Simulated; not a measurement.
A sound run on SiOs (Pm-3m), total moment held at 0 μB (DFT, LDA, PAW with the program's default frozen-core files, scalar-relativistic):

```yaml
crystal:
  lattice:
    - [2.937789, 0.0, 0.0]
    - [0.0, 2.937789, 0.0]
    - [0.0, 0.0, 2.937789]
  atoms:
    - { symbol: Si, position: [0.5, 0.5, 0.5] }
    - { symbol: Os, position: [0.0, 0.0, 0.0] }
magnetization:
  spin_polarized: true
  initial_magnetization: 0.0
  spin_locking: { lock_magnetization: hard }
kpoints:
  mp_grid: { grid: [10, 10, 10] }
scf:
  occupations: { method: fermi_dirac, width: 0.05 }
  lower_state_search: "off"
hamiltonian:
  xc: lda
  pseudopotentials: { kind: paw }
output:
  forces: true
  stress: true
  eigenvalues: true
  write_density: true
  write_potential: true
  elf: true
  volumetric_format: npy
```

It converged in 7 iterations. The moment is held at zero, and no site carries one. Pressure -5.90 GPa.

The input is then changed, output keys apart:

```diff
-  mp_grid: { grid: [10, 10, 10] }
+  mp_grid: { grid: [12, 12, 12] }
+  convergence: { dr2_threshold: 1.0e-05 }
+  hubbard: { sites: [{ species: Os, l: d, u_eff: 1.0 }], double_counting: fll }
```

Q: How does the run end?

A: The calculation finished and met its thresholds. Free energy -11726.9618 eV against -11727.9418 eV (not comparable, since the functional, the files or the filling changed), cell moment 0.00 μB, pressure -6.55 GPa. These settings were drawn wide on purpose, so the numbers show their effect and aren't offered as converged values.
```
Warning: scf.convergence.dr2_threshold = 1e-5 eV is looser than this run's default, which is 1e-7 eV or tighter. The error in the forces grows as the threshold's square root, so leave the key out unless less accurate forces are enough
Warning: output.stress: scf.convergence.dr2_threshold = 1e-5 eV is looser than the 2e-10 eV advised for a printed stress (1e-10 eV for each atom of the cell: 2). What an SCF threshold leaves in a stress goes as its square root, and in the free energy as the threshold itself, and one threshold admits the most on a small cell: of the crystals measured, under no hybrid functional and no lock of the m …
Si: projections on atomic orbitals take those of the free atom [Ne] 3s2 3p2, of charge +0.00 (hamiltonian.pseudopotentials.projection_atoms); the dataset's partial waves leave at most 6.1e-8 of an orbital's norm unspanned inside its sphere
Os: projections on atomic orbitals take those of the free atom [Kr 4d10 4f14] 5s2 5p6 5d6 6s2, of charge +0.00 (hamiltonian.pseudopotentials.projection_atoms); the dataset's partial waves leave at most 7.8e-5 of an orbital's norm unspanned inside its sphere
Engine: dft
Pseudopotentials: kind: paw
Pseudopotential: Si, paw, valence charge 4, recommended cutoff 420 eV (normal), Si.paw
Pseudopotential: Os, paw, valence charge 16, recommended cutoff 420 eV (normal), Os.paw
Functional definition: SPW92
  exchange = slater_x
  correlation = pw_c
Crystal: 2 atoms, lattice volume = 25.355 Å³
Basis set: ecut = 420 eV, 485 PW (Γ)
Bands: 14, of which v1, the nominal top of the filled ones, is band 10 counted from 1 (9 counted from 0)
Symmetry: 48 space group operations
Space group: Pm-3m (ITA 221), of the structure as read, at distance tolerance 2.9e-5 Å
k-points: 84 of 1728
Non-local potential: Si, projectors of the file, l = 0: 2, l = 1: 2, l = 2: 2
[...]
  E_closure    = -0.000000  (closes the sum)
  Σ components = -11726.961846   (vs F -11726.961846, Δ=0.00e0)
--- Forces (eV/Å), atoms counted from 1 ---
  atom   1  Si     0.00000000    -0.00000000     0.00000000
  atom   2  Os    -0.00000000     0.00000000     0.00000000
  max |Σ_I F_I| component: 1.64e-31 eV/Å
--- Stress (GPa, compression-positive) ---
       -6.545769       0.000000       0.000000
        0.000000      -6.545769       0.000000
        0.000000       0.000000      -6.545769
  P = ⅓ Tr σ = -6.5458 GPa (-65.458 kbar)
--- Band table (eV; the first three rows and the last of 168) ---
  k-point 0 ↑: bands = ["-65.5877", "-24.9439", "-24.9439", "-24.9439", "6.3780", "14.7616", "14.7616", "19.7235", "19.7235", "19.7235", "22.6375", "22.6375", "22.6375", "29.6905"]
  k-point 1 ↑: bands = ["-65.5869", "-24.9630", "-24.9423", "-24.9423", "6.5241", "14.7836", "14.8217", "19.3297", "19.3297", "19.7515", "22.1404", "23.1218", "23.1218", "29.9576"]
  k-point 2 ↑: bands = ["-65.5848", "-25.0151", "-24.9378", "-24.9378", "6.9535", "14.7347", "14.9928", "18.5697", "18.5697", "19.8292", "21.2566", "24.1600", "24.1600", "28.8539"]
  k-point 83 ↓: bands = ["-65.5538", "-25.1560", "-25.1560", "-25.1560", "12.7629", "12.7629", "12.7629", "16.8143", "22.0006", "22.0006", "22.7770", "22.7770", "22.7770", "28.0836"]
Occupation matrices written to <dir>
```

Timing: of two timed runs behind this (inputs of 2 atoms), the shorter took 1.1 s of wall time and the longer 3 s, on one thread of Intel Xeon 6975P-C (Granite Rapids). Launch command: `dft run input.yaml --threads 1 --pin off --max-ram 3072MiB --backend cpu --events-out ev --progress --plain --runs-dir out`. The hosts were shared, so the times are rough. The program was a development build.
